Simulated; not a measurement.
The system is WS2 (Tungstenite).

```
W S
1.0
     3.18000    0.00000    0.00000
    -1.59000    2.75396    0.00000
     0.00000    0.00000   12.50000
W S
2 4
Direct
  0.66667 0.33333 0.75000
  0.33333 0.66667 0.25000
  0.66667 0.33333 0.37500
  0.33333 0.66667 0.87500
  0.66667 0.33333 0.12500
  0.33333 0.66667 0.62500
```

```yaml
Program: an electronic-structure code
Task: relaxation of cell and atoms
Functional: PBE
Potentials_or_basis: built-in PAW
Cutoff: "420 eV (not typed: the program's choice for these potentials)"
k_mesh: 10 × 10 × 3
Occupations: fermi-dirac, width 0.05 eV
Spin: no spin polarisation
```

At the start: volume 18.24 Å³/atom.

Question: Where does the relaxation end?

Answer: It ends after 14 steps and the volume is 21.79 Å³/atom (+19.4 %); space group P6_3/mmc (No. 194, to 0.05 Å).

The path:
| step | energy change (eV) | largest force (eV/Å) | volume (Å³) |
| --- | --- | --- | --- |
| 1 | 0.0000 | 0.1291 | 109.47 |
| 2 | -0.0488 | 0.1077 | 116.63 |
| 3 | -0.0680 | 0.0337 | 118.92 |
| 4 | -0.0727 | 0.0212 | 121.30 |
| 5 | -0.0743 | 0.0176 | 123.38 |
| 6 | -0.0743 | 0.0175 | 124.49 |
| 7 | -0.0744 | 0.0007 | 124.42 |
| 8 | -0.0802 | 0.0014 | 124.42 |
| 9 | -0.0813 | 0.0071 | 126.37 |
| 10 | -0.0818 | 0.0237 | 129.08 |
| 11 | -0.0818 | 0.0010 | 129.58 |
| 12 | -0.0817 | 0.0025 | 130.56 |
| 13 | -0.0817 | 0.0003 | 130.73 |
| 14 | -0.0828 | 0.0000 | 130.73 |

Final structure:
```
W S
1.0
     3.18774    0.00000    0.00000
    -1.59387    2.76067    0.00000
     0.00000    0.00000   14.85516
W S
2 4
Cartesian
  1.5939 0.9202 11.1414
  0.0000 1.8404 3.7138
  1.5939 0.9202 5.2849
  0.0000 1.8404 12.7124
  1.5939 0.9202 2.1427
  0.0000 1.8404 9.5703
```

Caveat: the volume moved by over 15 %; the plane-wave basis is chosen anew once the cell has moved, so the energies of steps on either side of that aren't comparable; this functional lacks dispersion, which binds the layers, so the pressure and a relaxed spacing across them are unreliable, and here the layers came unbound.

Time and hardware: the PBE cell relaxation behind this (6 atoms in its input) took 45 s of wall time on 2 threads of Arm Neoverse V2, with a peak memory of 0.45 GiB. Launch command: `dft run input.yaml --threads 2 --pin off --max-ram 5632MiB --backend cpu --events-out ev --progress --plain --runs-dir out`. The host was shared with other jobs. The program was a development build.
